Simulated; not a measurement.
# YN under strains and displacements

These are results of DFT PBE, scalar-relativistic, plane waves, PAW, not measurements.

Plane waves to 420 eV, a k mesh through Γ of 10×10×10 on the computed 2-atom cell and Gaussian smearing (0.02 eV); no spin polarisation.

Reference cell:

```yaml
crystal:
  lattice:
    - [0.00000, 2.64799, 2.64799]
    - [2.64799, 0.00000, 2.64799]
    - [2.64799, 2.64799, 0.00000]
  atoms:
    - { symbol: Y, position: [0.00000, 0.00000, 0.00000] }
    - { symbol: N, position: [0.75000, 0.75000, 0.75000] }
```

Each variant moves atoms of this cell by the vectors given, if any (Å), and then applies a symmetric strain (tensor components, Cartesian axes). The reference cell isn't relaxed at this level. Energies are per atom at zero smearing, counted from the lowest variant. Pressure is positive in compression.

1. strain (xx yy zz yz xz xy, %) 5.83 -3.17 5.83 0.00 0.00 0.00
2. strain (xx yy zz yz xz xy, %) 2.63 3.77 3.77 1.00 0.00 0.00; moves: Y1 (-0.028, 0.008, 0.008); N2 (0.028, -0.008, -0.008)
3. strain (xx yy zz yz xz xy, %) -0.29 -0.29 -0.29 0.00 0.00 0.00
4. no strain; moves: N2 (0.045, 0.000, 0.000)
5. strain (xx yy zz yz xz xy, %) -2.80 -3.65 -0.23 1.58 0.00 0.00; moves: Y1 (0.030, 0.000, 0.000); N2 (-0.030, 0.000, 0.000)
6. strain (xx yy zz yz xz xy, %) 2.26 2.26 0.76 -0.32 0.32 0.30; moves: Y1 (0.097, -0.097, -0.059); N2 (-0.097, 0.097, 0.059)
7. strain (xx yy zz yz xz xy, %) 2.73 2.73 2.73 0.00 0.00 0.00
8. strain (xx yy zz yz xz xy, %) 1.10 1.10 1.10 0.00 0.00 0.00
9. strain (xx yy zz yz xz xy, %) -2.95 -2.21 -2.78 -0.20 -0.04 -0.50; moves: Y1 (-0.021, 0.019, -0.010); N2 (0.021, -0.019, 0.010)

```
result  ΔE (meV/atom) P (GPa) largest force (eV/Å) gap on mesh (eV)
     A           49.9    -8.53                  0.00              1.83
     B            0.0    -0.12                  0.00              2.06
     C           45.3     7.93                  0.86              2.16
     D           61.4    -8.92                  0.00              1.74
     E           44.0     9.36                  0.60              2.22
     F           77.9    -9.94                  0.30              1.77
     G           11.3    -4.40                  0.00              1.95
     H            4.5    -0.98                  0.35              2.03
     I          135.1    -3.75                  1.36              1.75
```

Problem. Which variant gave which result?

Solution. A is 7, B is 3, C is 5, D is 1, E is 9, F is 2, G is 8, H is 4, I is 6.

This zinc-blende form isn't the usual stable structure of the compound.

Cost: 9 timed runs behind this (PBE single point; inputs of 2 atoms) took 3.3 to 27 s of wall time each (median 10 s), on one thread (processor not recorded). Launch command: `dft run input.yaml --threads 1 --pin off --max-ram 1331MiB --backend cpu --events-out ev --progress --plain --runs-dir out`. The program was a development build.
